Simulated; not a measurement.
The system is SbAs.

```xyz
2
Lattice="2.0327 1.1736 3.7166 -2.0327 1.1736 3.7166 0.0000 -2.3472 3.7166" Properties=species:S:1:pos:R:3 pbc="T T T"
Sb    0.0000    0.0000    8.5954
As    0.0000    0.0000    2.5544
```

The cell is a database's computed one.

Base run:

```yaml
Program: an electronic-structure code
Functional: PBEsol
Potentials_or_basis: built-in PAW
Cutoff: "420 eV (not typed: the program's choice for these potentials)"
k_mesh: 8 × 8 × 8
Occupations: fermi-dirac, width 0.05 eV
Spin: no spin polarisation
```

Its results: band gap on the k mesh none (metal or under the smearing width); pressure -1.7 GPa.

**Question.** The run is repeated on the same cell with these changes: functional from PBEsol to LDA. What comes out?

**Answer.** Band gap on the k mesh none (metal or under the smearing width); pressure -3.0 GPa.

LDA binds more tightly than PBEsol, so the same cell stands under less pressure.

Caveats: the PAW data sets come from PBE, with cores solved anew for the run's functional, which leaves a small shift of forces and pressure; spin-orbit coupling is left out, which moves the levels of the heavy elements (some runs).

Of two timed runs behind this (inputs of 2 atoms), the shorter took 16 s of wall time and the longer 18 s, on 2 threads of Intel Xeon at 2.5 GHz (Skylake/Cascade Lake). For example: LDA band structure, 18 s. The hosts were shared with other jobs. The program was a development build.
